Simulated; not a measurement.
The elements of this relaxed trial crystal are hidden behind letters.

```
lattice vectors (Å)
   5.0693    0.0000    0.0000
  -2.5346    4.3901    0.0000
   0.0000    0.0000    5.0238
fractional positions
X 0.0000 0.0000 0.0000
Z 0.3333 0.6667 0.0000
Z 0.6667 0.3333 0.0000
Z 0.0000 0.0000 0.5000
```

Computed with DFT PBE, scalar-relativistic, plane waves, PAW. Plane waves to 420 eV, a 12×12×10 mesh through Γ for the 4-atom cell and 0.10 eV Gaussian smearing; collinear spin.

| Property | Result |
| --- | --- |
| Space group | P6/mmm (No. 191) |
| Conventional cell | a = 5.069 Å, c = 5.024 Å |
| Volume per atom | 27.95 Å³ |
| Density | 4.27 g/cm³ |
| Energy over the elements | −0.79 eV/atom |
| Gap on the 12×12×10 mesh of the 4-atom cell | 0 eV (a metal) |
| Net moment per atom | 0.25 μB |

Energies are uncorrected and count from the elements' standard states at the same level.

Question: X is a d-block element of period 4 and Z is a p-block element of period 4. Which elements are they?

Answer: X = Ti, Z = Br, so the formula is TiBr3, here in the anti-Li3N type. Density times volume gives a mean mass of 4.27 × 27.95/1.6605 = 71.9 u per atom, and this set has 71.9 u. Ti is surrounded by 2 Br at 2.51 Å and 6 Br at 2.93 Å; Br on a site of symmetry -6m2 is surrounded by 3 Ti at 2.93 Å and 3 Br at 2.93 Å; Br on a site of symmetry 6/mmm is surrounded by 2 Ti at 2.51 Å. Other sets within the hints have nearly the same mass, so mass alone doesn't settle it; this one was computed.

In such compounds of Ti a zero gap at this level may well be an artefact, since no Hubbard U is applied. Another magnetic order may lie lower. A structure relaxed within its symmetry needn't be a true minimum. Another cell of TiBr3 relaxed alike, in R-3 (a cell as deposited in COD), lies 0.44 eV/atom lower, so this cell isn't the stable form at this level.

Wall-clock times, where recorded: PBE single point (4 atoms), 14 s; PBE cell relaxation (3 runs, 4 to 8 atoms), 57 s to 3.1 min each. They ran on one thread of Arm Neoverse V2. Launch command: `dft run input.yaml --threads 1 --pin off --max-ram 2560MiB --backend cpu --events-out ev --progress --plain --runs-dir out`. This isn't a like-for-like benchmark. The hosts were shared, so the times are rough. The program was a development build.
